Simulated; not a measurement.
The system is AgPt3.

```
Pt Ag
1.0
     3.90000    0.00000    0.00000
     0.00000    3.90000    0.00000
     0.00000    0.00000    3.90000
Pt Ag
3 1
Direct
  0.50000 0.50000 0.00000
  0.50000 0.00000 0.50000
  0.00000 0.50000 0.50000
  0.00000 0.00000 0.00000
```

Base run:

```yaml
Program: an electronic-structure code
Functional: PBEsol
Potentials_or_basis: all-electron LAPW, scalar-relativistic
Cutoff: 254 eV (chosen from the basis error)
Basis_error_allowed: 0.002 eV/atom
k_mesh: 7 × 7 × 7
Occupations: fermi-dirac, width 0.05 eV
Spin: no spin polarisation
```

Its results: pressure 7.9 GPa.

Q: The run is repeated on the same cell with these changes: functional from PBEsol to LDA. What comes out?

A: Pressure 2.2 GPa.

LDA binds more tightly than PBEsol, so the same cell stands under less pressure.

Timing: of two timed runs behind this (inputs of 4 atoms), the shorter took 52 s of wall time and the longer 53 s, on 2 threads of Arm Neoverse V1. The hosts were shared, and the program was a development build.
